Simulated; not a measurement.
**Be2B: further runs on the relaxed cell**

The task here is to estimate one member of a computed series from the others.

Method: DFT r2SCAN, scalar-relativistic, plane waves, PAW.

2 further runs of the same task are left out: 2 set aside as unsound or not needed.

## The system as given

Symmetry: Fm-3m, No. 225, cubic system. The conventional cell has a = 4.570 Å, b = 4.570 Å, c = 4.570 Å, α = 90.00°, β = 90.00°, γ = 90.00°. Around Be (site symmetry -43m) lie 4 B at 1.98 Å. B (site symmetry m-3m) has 8 Be at 1.98 Å as nearest neighbours.

As a file:

```cif
data_structure
_symmetry_space_group_name_H-M 'P 1'
_symmetry_Int_Tables_number 1
_cell_length_a 3.2318
_cell_length_b 3.2318
_cell_length_c 3.2318
_cell_angle_alpha 60.000
_cell_angle_beta 60.000
_cell_angle_gamma 60.000
_cell_volume 23.87
loop_
_atom_site_label
_atom_site_type_symbol
_atom_site_fract_x
_atom_site_fract_y
_atom_site_fract_z
_atom_site_occupancy
Be1 Be 0.25000 0.25000 0.25000 1
Be2 Be 0.75000 0.75000 0.75000 1
B1 B 0.00000 0.00000 0.00000 1
```

This cell was relaxed beforehand with the same method: volume 7.96 Å³/atom, gap on the mesh none (metal).

Set-up of the first run:

File input.yaml:

```yaml
crystal:
  lattice:
    - [0.0, 2.2852171021, 2.2852171021]
    - [2.2852171021, 0.0, 2.2852171021]
    - [2.2852171021, 2.2852171021, 0.0]
  atoms:
    - { symbol: Be, position: [0.25, 0.25, 0.25] }
    - { symbol: Be, position: [0.75, 0.75, 0.75] }
    - { symbol: B, position: [0.0, 0.0, 0.0] }
basis:
  ecutwfc: 500
kpoints:
  mp_grid: { grid: [16, 16, 16] }
  band_path:
    path:
      - [[0.0, 0.0, 0.0], [0.5, 0.0, 0.5], [0.625, 0.25, 0.625]]
      - [[0.375, 0.375, 0.75], [0.0, 0.0, 0.0], [0.5, 0.5, 0.5], [0.5, 0.25, 0.75], [0.5, 0.0, 0.5]]
    npoints: 14
hamiltonian:
  xc: r2scan
scf:
  occupations: { method: gaussian, width: 0.1 }
  n_extra_bands: 7
output:
  forces: true
  stress: true
  eigenvalues: true
  populations: true
  dos: { projected: true, de: 0.02, nscf_kmesh: { grid: [24, 24, 24] } }
  bader: true
  write_density: true
  write_potential: true
  elf: true
  volumetric_format: npy
```

Launch:

```bash
dft run input.yaml --threads 1 --pin off --max-ram 2560MiB --backend cpu --events-out ev --progress --plain --runs-dir out
```

Among the steps run: Bands, states and charges; Volume × 0.97; The cell scaled to 1.03 of its volume; Point at V/V0 = 0.94; Volume × 1.06.

One table of the session follows, with a row left open; its other results are not shown here.

It belongs to the step «Equation of state». 

| volume (Å³/atom) | energy above the lowest point (meV/atom) | pressure (GPa) |
| --- | --- | --- |
| 7.479 | 14.4 | 10.09 |
| 7.717 | 3.4 | 4.71 |
| 7.956 | 0.0 | 0.00 |
| 8.195 | ? | ? |
| 8.433 | 12.1 | -7.75 |

**Question.** Estimate the row for volume (Å³/atom) = 8.195.

Worked estimate for «energy above the lowest point (meV/atom)». A straight line through the neighbours (7.956, 0.0) and (8.433, 12.1) gives 0.0 + (12.1 − 0.0) × (8.195 − 7.956) / (8.433 − 7.956) = 6.1; a parabola fitted to 3 rows on both sides gives 2.9.

As computed: energy above the lowest point (meV/atom): 3.1; pressure (GPa): -4.12. In «energy above the lowest point (meV/atom)» the line misses by +3.0 and the parabola by -0.2.

To keep in mind: The projections leave out shells that the potentials don't hold, such as empty d states.

Wall times with 3 atoms in the input, where recorded: r2SCAN single point (5 runs), 2.5 to 28 s each; r2SCAN cell relaxation, 10 s. They ran on one thread of Intel Xeon Platinum 8375C (Ice Lake). The times give a sense of scale, and aren't a controlled comparison. The hosts were shared with other jobs. The program was a development build.
